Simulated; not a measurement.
# Settings compared: Cs$_{2}$SiAs$_{2}$

input.yaml:

```yaml
crystal:
  lattice:
    - [0.0, 0.0, 6.412123]
    - [7.203651, -3.780856, 3.206062]
    - [7.203651, 3.780856, -3.206062]
  atoms:
    - { symbol: Cs, position: [0.3356, 0.0173, 0.6885] }
    - { symbol: Cs, position: [0.6644, 0.9827, 0.3115] }
    - { symbol: Cs, position: [0.1644, 0.6885, 0.0173] }
    - { symbol: Cs, position: [0.8356, 0.3115, 0.9827] }
    - { symbol: Si, position: [0.25, 0.5, 0.5] }
    - { symbol: Si, position: [0.75, 0.5, 0.5] }
    - { symbol: As, position: [0.3458, 0.7452, 0.4368] }
    - { symbol: As, position: [0.6542, 0.2548, 0.5632] }
    - { symbol: As, position: [0.1542, 0.4368, 0.7452] }
    - { symbol: As, position: [0.8458, 0.5632, 0.2548] }
  symmetry: { tolerance: 0.0003 }
kpoints:
  mp_grid: { grid: [4, 4, 4], shift: [0, 0, 0] }
magnetization:
  spin_polarized: false
scf:
  occupations: { method: fermi_dirac }
hamiltonian:
  pseudopotentials: { kind: paw }
  xc: pbe
basis:
  ecutwfc: 420
output:
  forces: true
  stress: true
  eigenvalues: true
```

Launch command:

```bash
dft run input.yaml --threads 1 --pin off --max-ram 2560MiB --backend cpu --events-out ev --progress --plain --runs-dir out
```

Origin of the cell: a database entry, scaled a little.

The smearing width isn't typed, so it takes its default of 0.1 eV.

Output of this run (shortened):

```
Pseudopotentials: kind: paw
Pseudopotential: Cs, paw, valence charge 9, recommended cutoff 420 eV (normal), Cs.paw
Pseudopotential: Si, paw, valence charge 4, recommended cutoff 420 eV (normal), Si.paw
Pseudopotential: As, paw, valence charge 15, recommended cutoff 420 eV (normal), As.paw
Functional definition: PBE
  exchange = pbe_x(kappa = kappa, mu = beta*pi^2/3)
  correlation = pbe_c(beta = beta)
Crystal: 10 atoms, lattice volume = 349.281 Å³
Basis set: ecut = 420 eV, 6831 PW (Γ), exchange–correlation on 90×120×120 points (8 copies of the dense FFT grid, shifted against one another)
Bands: 63, of which v1, the nominal top of the filled ones, is band 52 counted from 1 (51 counted from 0)
Symmetry: 8 space group operations
Space group: Ibam (ITA 72), of the structure as read, at distance tolerance 2.1e-3 Å
[… 7 lines left out …]
Initial density: superposition of atomic densities (neutral atoms: chi_scale 0, normalization atom), corrected by the library's trained network
Functional: x = pbe(κ = 0.804, μ = 0.219515), c = pbe(β = 0.066725)
SCF iter   1: F=—  HF=-43383.898522 eV  Δρ=8.20e-4  dr2=2.76e-3
SCF iter   2: F=—  HF=-43383.898681 eV  Δρ=4.39e-4  dr2=7.64e-4
SCF iter   3: F=—  HF=-43383.899094 eV  Δρ=1.72e-4  dr2=8.64e-5
SCF iter   4: F=—  HF=-43383.899074 eV  Δρ=6.62e-5  dr2=1.74e-5
SCF iter   5: F=—  HF=-43383.899100 eV  Δρ=2.01e-5  dr2=2.11e-6
SCF iter   6: F=—  HF=-43383.899103 eV  Δρ=4.86e-6  dr2=1.25e-7
SCF iter   7: F=-43383.899103 eV  HF=-43383.899103 eV  Δρ=1.29e-6  dr2=1.15e-8
SCF 1 converged in 7 iterations: F = -43383.899103 eV  dr2 = 1.15e-8
SCF converged after 7 iterations
Free energy (F): -43383.899103 eV
Harris-Foulkes:  -43383.899103 eV  (|F-HF|=1.94e-8)
Internal energy: -43383.897911 eV  (E = F + TS)
E sigma→0 (E₀):  -43383.898507 eV
Entropy (-TS):   -0.001193 eV (-0.119 meV/atom)
Fermi energy:    7.159711 eV
--- Per-component energies (eV) ---
  E_band       = -1253.248219
  E_kinetic    = 1070.985477
  E_local      = -11007.949946  (includes V_loc(G=0)·N_el)
  E_nonlocal   = -2511.592616
  E_hartree    = 5639.121459
  E_xc         = -1129.463994
  E_vxc        = -923.093107  (∫ρ·V_xc dr)
  E_paw        = -28633.023594  (= ΣΔE_a)
  E_vpaw       = 840.157324  (= ΣTr[D̂ρ^β])
  E_aug_tail   = 0.000040  (compensation charges beyond the density's cutoff)
  E_ewald      = -6811.974736
  E_smearing   = -0.001193  (= −TS)
  Σ components = -43383.899103   (vs F -43383.899103, Δ=0.00e0)
--- Forces (eV/Å), atoms counted from 1 ---
  atom   1  Cs     0.033607    -0.015596     0.000000
  atom   2  Cs    -0.033607     0.015596    -0.000000
  atom   3  Cs     0.033607     0.015596    -0.000000
[… 2 lines left out …]
  atom   6  Si    -0.000000    -0.000000     0.000000
  atom   7  As     0.295847    -0.252464     0.000000
  atom   8  As    -0.295847     0.252464    -0.000000
  atom   9  As     0.295847     0.252464    -0.000000
  atom  10  As    -0.295847    -0.252464     0.000000
  max |Σ_I F_I| component: 5.55e-17 eV/Å
--- Stress (GPa, compression-positive) ---
        1.560625       0.000000      -0.000000
        0.000000       1.385040       0.000000
       -0.000000       0.000000       1.794031
  P = ⅓ Tr σ = 1.5799 GPa (15.799 kbar)
```

The same input was run again with these changes:

1. `scf.occupations.width` default → 0.001; `scf.n_extra_bands` default → 4
2. `scf.occupations.method` fermi_dirac → tetrahedron; `magnetization` { spin_polarized: false } → { spin_polarized: true } (starts: ferro); typed moments: Cs1 2, Cs2 3, Cs3 2, Cs4 3, Si5 3, Si6 2, As7 3, As8 1, As9 2, As10 2
3. `scf.algorithm` default → density_mixing; `kpoints.mp_grid.grid` [4, 4, 4] → [3, 3, 3]
4. `crystal.atoms[0].symbol` Cs → cs; `scf.max_iter` default → 50

```
 run            end  SCF iterations  P (GPa)  max force component (eV/Å)  gap on mesh (eV)  moment (μB)  ΔE(σ→0) (meV/atom)
base      converged               7     1.58                       0.296              1.13            –                   0
   1      converged               7     1.58                       0.296              1.13            –               -0.04
   2      converged              15     1.58                       0.296              1.13         0.00               -0.04
   3      converged               7     1.60                       0.300              1.21            –                1.97
   4  input refused               0        –                           –                 –            –                   –
```

Energies are compared only where functional, datasets, charge and starting cell are the same.

Run 2: a starting moment was lost; forces and stress under tetrahedra may miss the slope of the energy.

Time of the base run: 27 s on 1 thread of Arm Neoverse V2, with other jobs on the host, peak memory 0.71 GiB, from the program's own first density.
